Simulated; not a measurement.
Ti₃Al₅: random displacements

Level of theory: DFT r2SCAN, scalar-relativistic, plane waves, PAW. Settings: plane waves to 500 eV, k-mesh 10×10×6 (Γ-centred), Gaussian smearing 0.15 eV. No spin polarisation. Energies are free energies at this smearing, counted from the undisturbed cell; pressure is positive in compression.

Zero of the scan (relaxed at this level; it needn't be the usual structure):

```
Ti Al
1.0
     3.90163    0.00000    0.00000
     0.00000    4.02272    0.00000
     0.00000    0.00000    8.07057
Ti Al
3 5
Cartesian
  0.0000 2.0114 2.1377
  0.0000 2.0114 5.9329
  1.9508 2.0114 0.0000
  0.0000 0.0000 0.0000
  0.0000 0.0000 4.0353
  1.9508 2.0114 4.0353
  1.9508 0.0000 1.9558
  1.9508 0.0000 6.1148
```

The atoms are displaced (Å, in the unstrained cell):

| atom | ux | uy | uz |
| --- | --- | --- | --- |
| Ti1 | 0.064 | 0.035 | -0.141 |
| Ti2 | -0.037 | -0.128 | 0.223 |
| Ti3 | -0.020 | -0.023 | -0.041 |
| Al4 | 0.052 | 0.050 | -0.113 |
| Al5 | -0.036 | -0.179 | 0.011 |
| Al6 | 0.016 | 0.031 | 0.022 |
| Al7 | -0.143 | -0.035 | -0.051 |
| Al8 | 0.104 | 0.249 | 0.090 |

The cell is not strained.

(1) What are the energy change, the stress and the forces?

## Answers

(1) ΔE = 179.5 meV/atom; stress (xx, yy, zz, yz, xz, xy; compression positive) (5.80, 4.84, 2.24, 0.14, 0.37, 2.10) GPa.
| atom | Fx (eV/Å) | Fy | Fz |
| --- | --- | --- | --- |
| Ti1 | -1.33 | -0.84 | 0.99 |
| Ti2 | 1.23 | 2.65 | -2.64 |
| Ti3 | 0.36 | 0.93 | 1.18 |
| Al4 | -0.40 | -0.89 | 1.25 |
| Al5 | 0.29 | 1.31 | 0.16 |
| Al6 | -0.22 | -0.72 | -0.04 |
| Al7 | 1.36 | 0.49 | 0.29 |
| Al8 | -1.30 | -2.93 | -1.20 |

Cost: 1 run of about 3.9 core-minutes, on Intel Xeon Platinum 8259CL (Skylake/Cascade Lake) (shared hosts).